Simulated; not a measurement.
This script for a convergence test of the plane-wave cutoff of TiSe2, space group P-3m1 with the program, Python API holds a mistake.

Script `run_ecut.py`:
```python
'''Convergence of TiSe2 with the plane-wave cutoff.'''

import dft as az
from tabulate import tabulate

XC = 'PBEsol'
MESH = (3, 3, 2)
OCCUPATIONS = 'fixed'
BETA = 0.2

structure = (
    az.Lattice.of((3.536, 0.0, 0.0), (-1.768, 3.06227, 0.0), (0.0, 0.0, 6.004))
    .atom('Ti', (0.0, 0.0, 0.0))
    .atom('Se', (1 / 3, 2 / 3, 0.2552))
    .atom('Se', (2 / 3, 1 / 3, 0.7448))
)

job = (
    structure.calculation()
    .functional(XC)
    .kpoints(mesh=MESH, center='gamma')  # sampling of the Brillouin zone
    .occupations(OCCUPATIONS)
    .hubbard('Ti', 'd', u_eff=3.0)  # penalises fractional filling of this shell
    .mixing('anderson', beta=BETA)
)

rows = []
for value in [250, 325, 400, 475]:
    r = job.basis(value).run(threads=1, backend='cpu').report
    rows.append((value, r['free_energy_ev'] / len(r['lattice']['sites']), r['n_iterations'], r['n_pw']))

print(tabulate(rows, headers=['cutoff (eV)', 'F/atom (eV)', 'iterations', 'plane waves'], floatfmt='.4f', tablefmt='simple'))

# the last row is the reference
for row in rows[:-1]:
    shift = 1000 * (row[1] - rows[-1][1])
    print(f'{row[0]}: {shift:+.2f} meV/atom' + ('  (within 5 meV)' if abs(shift) < 5 else ''))
```

```console
$ python run_ecut.py
DeckWarning: basis.ecutwfc = 250 eV is below the records' recommended 420 eV, and the density's cutoff is lower with it unless basis.ecutrho_ratio is high enough to keep the records' density cutoff: compare with a run at a higher cutoff
RunWarning: iter 1: σ=0 fill of 22 bands saw a band overlap (occupied 9.3262 eV > unoccupied 8.7748 eV) — on an unconverged iterate often a transient of an unconverged empty band; one that stands at [...]
RunWarning: the bands overlap at the fill by count (22 filled at each k-point of a channel): the highest filled level, 10.155872 eV at k-index 0, stands 0.1148 eV over the lowest empty one, 10.041094 [...]
DeckWarning: basis.ecutwfc = 325 eV is below the records' recommended 420 eV, and the density's cutoff is lower with it unless basis.ecutrho_ratio is high enough to keep the records' density cutoff: compare with a run at a higher cutoff
DeckWarning: basis.ecutwfc = 400 eV is below the records' recommended 420 eV, and the density's cutoff is lower with it unless basis.ecutrho_ratio is high enough to keep the records' density cutoff: compare with a run at a higher cutoff
  cutoff (eV)    F/atom (eV)    iterations    plane waves
-------------  -------------  ------------  -------------
          250     -4440.2560            15            585
          325     -4440.8343            14            881
          400     -4440.8522            14           1147
          475     -4440.8528            15           1533
250: +596.86 meV/atom
325: +18.49 meV/atom
400: +0.59 meV/atom  (within 5 meV)
```
(Warnings from the package without file and line, shortened, repeats left out.)

The script ran to its end, but the result can't be trusted. Why?

The fault: fixed occupations, though the bands overlap at this level of theory. The change:

```diff
--- before
+++ after
@@ -7,3 +7,4 @@
 MESH = (3, 3, 2)
-OCCUPATIONS = 'fixed'
+OCCUPATIONS = 'fermi_dirac'
+SIGMA = 0.05
 BETA = 0.2
@@ -21,3 +22,3 @@
     .kpoints(mesh=MESH, center='gamma')  # sampling of the Brillouin zone
-    .occupations(OCCUPATIONS)
+    .occupations(OCCUPATIONS, width=SIGMA)
     .hubbard('Ti', 'd', u_eff=3.0)  # penalises fractional filling of this shell
```

With that change:

Running `python run_ecut.py` prints:
```text
DeckWarning: basis.ecutwfc = 250 eV is below the records' recommended 420 eV, and the density's cutoff is lower with it unless basis.ecutrho_ratio is high enough to keep the records' density cutoff: compare with a run at a higher cutoff
DeckWarning: basis.ecutwfc = 325 eV is below the records' recommended 420 eV, and the density's cutoff is lower with it unless basis.ecutrho_ratio is high enough to keep the records' density cutoff: compare with a run at a higher cutoff
DeckWarning: basis.ecutwfc = 400 eV is below the records' recommended 420 eV, and the density's cutoff is lower with it unless basis.ecutrho_ratio is high enough to keep the records' density cutoff: compare with a run at a higher cutoff
  cutoff (eV)    F/atom (eV)    iterations    plane waves
-------------  -------------  ------------  -------------
          250     -4440.2693            19            585
          325     -4440.8470            20            881
          400     -4440.8647            22           1147
          475     -4440.8653            20           1533
250: +595.96 meV/atom
325: +18.32 meV/atom
400: +0.58 meV/atom  (within 5 meV)
```
(Warnings from the package without file and line.)

What to keep in mind:
- U, its shell and the double counting are chosen to explore, and aren't derived for this compound.
- A Hubbard U without spin forces both spins into the same orbitals, which can open a gap or pick a state that a spin-polarised run wouldn't.
- The gap on the mesh is very small: a semilocal functional closes or nearly closes the gap of many narrow semiconductors.
- The starting cell is as deposited in a crystallographic database; the results hold for this polymorph, which needn't be the stable one.
- Shifts are counted from the last row, which is itself no proven limit.
- The whole script took 7.3 s on 1 thread of Arm Neoverse V1, with other jobs on the host, peak memory 0.37 GiB.
